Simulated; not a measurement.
## Ga2Cu: competing structures

Theory: DFT PBE, scalar-relativistic, plane waves, PAW. All cells share a 420 eV cutoff and Γ-centred k meshes spaced at most 0.3 Å⁻¹ (0.19 for metals, 2π included).

These are static lattice energies at zero pressure. The comparison covers the computed candidates alone. For metals, differences of a few meV/atom aren't resolved. No run is spin-polarised.

```tsv
#	started from	space group	atoms	V (Å³/atom)	ΔE (meV/atom)	gap on mesh (eV)
1	database cell	P4/mmm (No. 123)	3	16.0	0	0.00
2	MoSi2 (C11b) type	I4/mmm (No. 139)	3	15.8	103	0.00
```

The lowest structure: Space group P4/mmm (No. 123), tetragonal, a = 2.861 Å, c = 5.849 Å. Around Ga lie 1 Ga at 2.54 Å, 4 Cu at 2.61 Å and 4 Ga at 2.86 Å; Cu is coordinated by 8 Ga at 2.61 Å and 4 Cu at 2.86 Å. Its energy against the elements is -0.08 eV/atom. Formation energies are uncorrected and refer to the lowest elemental structures computed at the same level.

```
Ga Cu
1.0
     2.86055    0.00000    0.00000
     0.00000    2.86055    0.00000
     0.00000    0.00000    5.84901
Ga Cu
2 1
Cartesian
  1.4303 1.4303 1.6552
  1.4303 1.4303 4.1938
  0.0000 0.0000 0.0000
```

The second: Space group I4/mmm (No. 139), tetragonal, a = 3.579 Å, c = 7.419 Å. Ga is coordinated by 1 Cu at 2.47 Å, 1 Ga at 2.49 Å, 4 Ga at 2.81 Å and 4 Cu at 2.82 Å; around Cu lie 2 Ga at 2.47 Å and 8 Ga at 2.82 Å.

Time and hardware: 7 of the runs behind this took 4.4 s to 9.7 min of wall time each (median 37 s), on one thread of various AMD EPYC, Arm Neoverse and Intel Xeon processors (where recorded). Launch command of the longest: `dft run input.yaml --threads 1 --pin off --max-ram 2560MiB --backend cpu --events-out ev --progress --plain --runs-dir out`. Some hosts were shared, and the program was a development build.
